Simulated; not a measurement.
# TiSe2: equation of state with PBE

The system is TiSe2.

```
Se Ti
1.0
     3.53600    0.00000    0.00000
    -1.76800    3.06227    0.00000
     0.00000    0.00000    6.00400
Se Ti
2 1
Cartesian
  1.7680 1.0208 4.4718
  0.0000 2.0415 1.5322
  0.0000 0.0000 0.0000
```

- Program: an electronic-structure code
- Task: equation of state
- Functional: PBE
- Potentials or basis: built-in PAW
- Cutoff: 420 eV
- Density cutoff: 1680 eV
- k mesh: 9 × 9 × 5
- Occupations: fermi-dirac, width 0.05 eV
- Spin: no spin polarisation

| Property | Result |
| --- | --- |
| Equilibrium volume | 22.06 Å³/atom |
| Bulk modulus at fixed shape and positions | 79 GPa |
| Pressure derivative of the bulk modulus | 4.1 |

Energy against volume, from the lowest point:
| volume (Å³/atom) | energy (meV/atom) |
| --- | --- |
| 20.371 | 36.56 |
| 20.804 | 19.46 |
| 21.237 | 8.02 |
| 21.671 | 1.70 |
| 22.104 | 0.00 |
| 22.538 | 2.48 |
| 22.971 | 8.73 |

All runs of the series together: 15 s on 2 threads of Arm Neoverse V2, with other jobs on the host.

Caveat: the cell was scaled at fixed shape and fractional positions, which overstates the stiffness of a crystal with free parameters, most of all of layers and chains; this functional lacks dispersion, which binds the layers, so the pressure and a relaxed spacing across them are unreliable.
